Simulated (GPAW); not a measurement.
Crystal: W.

```
W
1.0
    -1.58234    1.58234    1.58234
     1.58234   -1.58234    1.58234
     1.58234    1.58234   -1.58234
W
1
Cartesian
  0.0000 0.0000 0.0000
```

```yaml
Program: GPAW 26.7.0
Task: relaxation of cell and atoms
Functional: PBEsol
Dispersion: D3(BJ)+ATM
Potentials_or_basis: PAW data sets generated in the run's folder for this functional
Cutoff: 600 eV
Basis: pw
k_mesh: 12 × 12 × 12
Occupations: fermi-dirac, width 0.05 eV
Spin: no spin polarisation
```

At the start: pressure -9.3 GPa; volume 15.85 Å³/atom.

Task: How do energy, volume and symmetry change on relaxing?

Result: Over 3 steps the energy falls by 13.5 meV/atom and the volume is 15.39 Å³/atom (-2.9 %); space group Im-3m (No. 229, to 0.05 Å).

Step by step:
```csv
step,energy change (eV),largest force (eV/Å),pressure (GPa),volume (Å³)
1,0.0000,0.0000,-9.31,15.85
2,-0.0120,0.0000,3.27,15.23
3,-0.0135,0.0000,-0.08,15.39
```

Final structure:
```
W
1.0
    -1.56685    1.56685    1.56685
     1.56685   -1.56685    1.56685
     1.56685    1.56685   -1.56685
W
1
Direct
  0.00000 0.00000 0.00000
```

Caveat: the real-space grid changes only in steps as the cell moves; pairwise dispersion overbinds metals, which lowers pressure and volume.

Cost: a run of the GPAW calculation behind this took 27 s of wall time on one thread of Arm Neoverse V2. The host was shared, so the time is rough.
